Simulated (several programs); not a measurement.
## Ca2AsI (R-3m) from semi-empirical methods to plane-wave DFT

A 4-atom cell of Ca2AsI started from a crystallographic database, relaxed with r2SCAN in the unnamed code, was computed with several methods. Space group R-3m (No. 166), trigonal; a = 4.383 Å, c = 22.372 Å in the conventional setting, 31.02 Å³ an atom. Around Ca lie 3 As at 2.91 Å and 3 I at 3.41 Å; around As lie 6 Ca at 2.91 Å; around I lie 6 Ca at 3.41 Å. No spin polarisation and no zero-point or thermal motion.

```
Ca As I
1.0
     2.19170    1.26538    7.45736
    -2.19170    1.26538    7.45736
     0.00000   -2.53075    7.45736
Ca As I
2 1 1
Cartesian
  0.0000 0.0000 5.1711
  0.0000 0.0000 17.2010
  0.0000 0.0000 11.1860
  0.0000 0.0000 0.0000
```

Gaps and times are for a single point on this cell; volume and bulk modulus come from each method's own relaxation or energy curve at fixed shape, which is too stiff where a cell has free coordinates or axes. Times are rough, from shared hosts (Arm Neoverse V1; Arm Neoverse V2). A dagger marks a closed or tiny gap in a crystal that DFT finds insulating: a failure of the method or a wrong SCF state. A double dagger marks a value from a curve with shape and coordinates held. PM6 (MOPAC), PM7 (MOPAC), GFN1-xTB (tblite), GFN2-xTB (tblite) treat a cluster of cells at its zone centre, which samples few k points: where these miss a band edge, the gap comes out too large for that reason alone. Gaps from k meshes are read at a limited set of points (mesh, symmetry points, PBE's band edges), so each method's own least gap may be somewhat smaller. xTB and the PM methods were fitted mostly to molecules, and can miss a solid's gap by electronvolts. Minimal bases can be far off for gaps. Times of the plane-wave ladder aren't listed, since it ran on unlike processors and cards. GLLB-SC's gap includes the derivative discontinuity. G0W0 is at finite bands, cutoff and mesh. d marks a direct gap, i an indirect one (no mark: not told apart), a dash a value that wasn't computed or didn't pass its checks.

```json
{"method": "PBEsol", "kind": "semilocal", "gap (eV)": "–", "own volume (Å³/atom)": "29.79", "bulk modulus (GPa)": "–", "atoms computed": "4", "processor time": "–"}
{"method": "light PBE (260 eV and a coarse mesh)", "kind": "light plane-wave", "gap (eV)": "1.56 i", "own volume (Å³/atom)": "–", "bulk modulus (GPa)": "–", "atoms computed": "4", "processor time": "2 s"}
{"method": "GFN1-xTB (tblite)", "kind": "tight binding", "gap (eV)": "0.00†", "own volume (Å³/atom)": "–", "bulk modulus (GPa)": "–", "atoms computed": "cluster", "processor time": "–"}
{"method": "LDA", "kind": "semilocal", "gap (eV)": "1.46 i", "own volume (Å³/atom)": "–", "bulk modulus (GPa)": "–", "atoms computed": "4", "processor time": "–"}
{"method": "PBE", "kind": "semilocal", "gap (eV)": "1.54 i", "own volume (Å³/atom)": "31.45", "bulk modulus (GPa)": "35‡", "atoms computed": "4", "processor time": "–"}
{"method": "GFN2-xTB (tblite)", "kind": "tight binding", "gap (eV)": "1.61", "own volume (Å³/atom)": "–", "bulk modulus (GPa)": "–", "atoms computed": "cluster", "processor time": "–"}
{"method": "PM7 (MOPAC)", "kind": "semi-empirical", "gap (eV)": "3.23", "own volume (Å³/atom)": "–", "bulk modulus (GPa)": "–", "atoms computed": "cluster", "processor time": "–"}
{"method": "PM6 (MOPAC)", "kind": "semi-empirical", "gap (eV)": "2.31", "own volume (Å³/atom)": "–", "bulk modulus (GPa)": "–", "atoms computed": "cluster", "processor time": "–"}
{"method": "PBE/SZV (CP2K)", "kind": "small basis", "gap (eV)": "0.98 d", "own volume (Å³/atom)": "–", "bulk modulus (GPa)": "–", "atoms computed": "4", "processor time": "–"}
{"method": "PBE/single zeta (GPAW)", "kind": "small basis", "gap (eV)": "2.12 i", "own volume (Å³/atom)": "–", "bulk modulus (GPa)": "–", "atoms computed": "4", "processor time": "–"}
{"method": "r2SCAN", "kind": "semilocal", "gap (eV)": "1.88 i", "own volume (Å³/atom)": "31.02", "bulk modulus (GPa)": "39‡", "atoms computed": "4", "processor time": "–"}
{"method": "PBE/DZVP (CP2K)", "kind": "small basis", "gap (eV)": "1.62 i", "own volume (Å³/atom)": "31.84‡", "bulk modulus (GPa)": "35‡", "atoms computed": "4", "processor time": "–"}
{"method": "PBE+SOC", "kind": "semilocal", "gap (eV)": "1.45 i", "own volume (Å³/atom)": "–", "bulk modulus (GPa)": "–", "atoms computed": "4", "processor time": "–"}
{"method": "GLLB-SC (GPAW)", "kind": "model potential", "gap (eV)": "3.11", "own volume (Å³/atom)": "–", "bulk modulus (GPa)": "–", "atoms computed": "4", "processor time": "–"}
{"method": "G0W0@PBE (120 eV screening cutoff)", "kind": "many-body", "gap (eV)": "2.69", "own volume (Å³/atom)": "–", "bulk modulus (GPa)": "–", "atoms computed": "4", "processor time": "–"}
{"method": "G0W0@r2SCAN (140 eV screening cutoff)", "kind": "many-body", "gap (eV)": "2.89", "own volume (Å³/atom)": "–", "bulk modulus (GPa)": "–", "atoms computed": "4", "processor time": "–"}
```

Against r2SCAN (1.88 eV) and with closed or daggered gaps left aside, the nearest gap at the points sampled is that of PBE/single zeta (GPAW) (+0.24 eV) and the farthest that of PM7 (MOPAC) (+1.35 eV). r2SCAN is only a yardstick of convenience: semilocal gaps usually lie below measured ones, which GLLB-SC and hybrids aim to mend.

Volumes against r2SCAN's: PBEsol -4.0 %, PBE +1.4 %.

Only the rows marked +SOC include spin-orbit coupling.
